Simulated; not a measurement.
**Be$_{2}$B (Fm-3m): electronic heat capacity and spin susceptibility from the density of states**

Method: DFT PBE, scalar-relativistic, plane waves, PAW.

Cutoff 420 eV; k points 16×16×16 on the computed 3-atom cell (Γ-centred); Gaussian smearing, width 0.10 eV; no spin polarisation.

Relaxed cell: Fm-3m, a = 4.569 Å, b = 4.569 Å, c = 4.569 Å, α = 90.00°, β = 90.00°, γ = 90.00°, 3 atoms in the primitive cell. Whether it is the stable form of this composition wasn't checked.

The density of states at the Fermi level is 0.758 states/eV in the cell of 3 atoms (1 formula unit; both spins, tetrahedra on a 24×24×24 mesh).

Question: What Sommerfeld coefficient and Pauli susceptibility does this give?

Answer: Per formula unit N(E_F) = 0.758 states/eV. γ = (π²/3) k_B² N(E_F) N_A = 2.357 mJ/(mol K²) per state/eV, so γ = 1.8 mJ/(mol K²), a mole of formula units. χ_P = μ_B² N(E_F) N_A = 3.23×10⁻⁵ emu/mol per state/eV gives 2.5×10⁻⁵ emu/mol. This is the bare band result: a measured γ of the same phase is as a rule larger by a factor 1 + λ from phonons and spin fluctuations, the spin part of χ is larger by the Stoner factor, and a measured χ also holds orbital and core terms. N(E_F) at one energy is sensitive to the mesh where the density of states has sharp peaks.

Cost: 1 run of about 0.46 core-minutes, on Arm Neoverse V1 (shared hosts).